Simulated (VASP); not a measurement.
A calculation with VASP 6.6.1 of LaSbTe (native input, structure from a POSCAR):

File INCAR:

```
SYSTEM = LaSbTe
PREC = Accurate ; ENCUT = 550
EDIFF = 1E-6 ; ISMEAR = 0
SIGMA = 0.05 ; LREAL = .False.
LASPH = .True. ; NELM = 80
ALGO = Normal ; ISIF = 2
LWAVE = .False. ; LCHARG = .False.
GGA = RP
```

The input KPOINTS:

```
Automatic mesh
0
Gamma
  6 6 3
  0 0 0
```

POSCAR

```
LaSbTe
1.0
    4.4098685200      0.0000000000      0.0000000000
    0.0000000000      4.4098685200      0.0000000000
    0.0000000000      0.0000000000      9.7399771800
La Te Sb
2 2 2
Cartesian
    2.2049342600      0.0000000000      2.7045888766
    0.0000000000      2.2049342600      7.0353883034
    2.2049342600      0.0000000000      6.1115105600
    0.0000000000      2.2049342600      3.6284666200
    2.2049342600      2.2049342600      0.0000000000
    0.0000000000      0.0000000000      0.0000000000
```

Potentials or basis: VASP PAW PBE potentials, release 64 (La_GW, Te_GW, Sb_d_GW).

Launch:

```console
$ cat potpaw_PBE.64/La_GW/POTCAR potpaw_PBE.64/Te_GW/POTCAR potpaw_PBE.64/Sb_d_GW/POTCAR > POTCAR
$ mpirun -np 1 vasp_std > vasp.out
```

The cell is a database's computed one.

Write the same calculation in another form: ASE script, structure by space group and Wyckoff sites.

As run:

File run.py:

```python
from ase.calculators.vasp import Vasp
from ase.dft.bandgap import bandgap
from ase.spacegroup import crystal

atoms = crystal(
    ['La', 'Te', 'Sb'],
    basis=[[0.5, 0.0, 0.27767918], [0.5, 0.0, 0.62746662], [0.5, 0.5, 0.0]],
    spacegroup=129,
    setting=1,
    cellpar=[4.40986852, 4.40986852, 9.73997718, 90.0, 90.0, 90.0],
    primitive_cell=True,
)
calc = Vasp(
    directory='calc',
    xc='rpbe',
    pp='PBE',
    setups='gw',
    prec='Accurate',
    encut=550,
    ediff=1e-06,
    ismear=0,
    sigma=0.05,
    lreal=False,
    lasph=True,
    nelm=60,
    algo='Normal',
    isif=2,
    lwave=False,
    lcharg=False,
    kpts=[6, 6, 3],
    gamma=True,
)
atoms.calc = calc

print('energy (eV):', atoms.get_potential_energy())
print('free energy (eV):', atoms.get_potential_energy(force_consistent=True))
print('forces (eV/A):')
print(atoms.get_forces())
print('stress (eV/A^3, Voigt):', atoms.get_stress())
print('Fermi level (eV):', calc.get_fermi_level())
gap, top, bottom = bandgap(calc)
print('band gap (eV):', gap, 'from (spin, k, band)', top, 'to', bottom)
```

Potentials or basis: VASP PAW PBE potentials, release 64 (La_GW, Te_GW, Sb_d_GW).

Run with:

```bash
$ python run.py
```

Both were run:

|  | native input, structure from a POSCAR | ASE script, structure by space group and Wyckoff sites |
| --- | --- | --- |
| Pressure | 1.5 GPa | 1.5 GPa |
| Largest force | 0.034 eV/Å | 0.034 eV/Å |
| Band gap on the k mesh | none (metal or under the smearing width) | none (metal or under the smearing width) |

Keys that steer only the numerical path or the files written may differ.

Caveat: the PAW data sets were made with another functional, which shifts forces and pressure a little.

Cost: two timed runs behind this (RPBE single point; inputs of 6 atoms) took 7.2 min of wall time each, on one MPI rank of Intel Xeon Platinum 8488C (Sapphire Rapids). The hosts were shared with other jobs.
